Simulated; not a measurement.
# Swapping elements in the structure of Ge

Computed with DFT r2SCAN, scalar-relativistic, plane waves, PAW. Settings: 500 eV cutoff, 12×12×6 k-mesh, Gaussian smearing of 0.01 eV, no spin polarisation.

The relaxed crystal:

```cif
data_structure
_symmetry_space_group_name_H-M 'P6_3/mmc'
_symmetry_Int_Tables_number 194
_cell_length_a 3.9956
_cell_length_b 3.9956
_cell_length_c 6.6027
_cell_angle_alpha 90.000
_cell_angle_beta 90.000
_cell_angle_gamma 120.000
_cell_volume 91.29
loop_
_atom_site_label
_atom_site_type_symbol
_atom_site_symmetry_multiplicity
_atom_site_Wyckoff_symbol
_atom_site_fract_x
_atom_site_fract_y
_atom_site_fract_z
_atom_site_occupancy
Ge1 Ge 4 f 0.66667 0.33333 0.06298 1
```

Each substitution replaces an element on all its sites; cell and atoms are then relaxed within the symmetry of the start. The crystals needn't be the stable forms of their compositions. Mesh and smearing follow each crystal's size and gap, and all runs are without spin polarisation. Gaps are generalised Kohn–Sham gaps over the whole zone.

Energies of formation count from the elements' standard states in the same functional (gases as molecules, bromine and mercury as crystals, carbon as graphite, phosphorus as black phosphorus), at zero temperature and without zero-point motion.

Spin-orbit coupling is left out, which matters for the bands and energies of heavy elements.

(1) Rank these by volume per atom, smallest first.
A. Ge (the start)
B. As (Ge→As)
C. Ir (Ge→Ir)
D. Zr (Ge→Zr)

(2) Rank them by formation energy in this structure, most negative first.
A. As (Ge→As)
B. Ge (the start)
C. Ir (Ge→Ir)
D. Zr (Ge→Zr)

## Answers

(1) C (21.20 Å³), A (22.82 Å³), B (26.17 Å³), D (31.95 Å³).

(2) B (0.015 eV/atom), A (0.227 eV/atom), C (1.075 eV/atom), D (1.626 eV/atom).

Time and hardware: 8 of the runs behind this needed 4.8 s to 3 min of wall time each (median 51 s), on 1 to 4 threads of Arm Neoverse V1 or Intel Xeon 6975P-C (Granite Rapids), where recorded. Launch command of the longest: `dft run input.yaml --threads 1 --pin off --max-ram 2560MiB --backend cpu --events-out ev --progress --plain --runs-dir out`. Some hosts were shared, so the times are rough. The program was a development build.
